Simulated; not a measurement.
# SnO: the effect of functional

The system is SnO.

```
Sn O
1.0
     3.81370    0.00000    0.00000
     0.00000    3.81370    0.00000
     0.00000    0.00000    4.88691
Sn O
2 2
Direct
  0.50000 0.00000 0.76463
  0.00000 0.50000 0.23537
  0.00000 0.00000 0.00000
  0.50000 0.50000 0.00000
```

The cell is a database's computed one.

Alike in all runs:

```yaml
Program: an electronic-structure code
Task: band structure
Potentials_or_basis: all-electron LAPW, scalar-relativistic
Cutoff: 318 eV (chosen from the basis error)
Basis_error_allowed: 0.002 eV/atom
k_mesh: 7 × 7 × 6
Occupations: fermi-dirac, width 0.05 eV
Spin: no spin polarisation
```

Q: One run gave: gap on the mesh 0.46 eV; pressure -3.3 GPa; largest force 0.24 eV/Å. Which functional did it use?
A. PBE
B. PBEsol
C. r2SCAN
D. LDA

A: D.

```tsv
functional	gap on the mesh (eV)	pressure (GPa)	largest force (eV/Å)
PBEsol	0.36	-0.6	0.07
LDA	0.46	-3.3	0.24
r2SCAN	0.50	-0.4	0.13
PBE	0.37	3.6	0.37
```

Caveats: spin-orbit coupling is left out, which moves the levels of the heavy elements; the mesh misses the band edges, which the band path finds closer together.

Wall time of the runs with 4 atoms in the input: PBEsol band structure, 26 s; LDA band structure, 28 s; PBE band structure, 28 s; r2SCAN band structure, 32 s. They ran on 2 threads of Arm Neoverse V2. Each time covers all that its run computed. The hosts were shared with other jobs. The program was a development build.
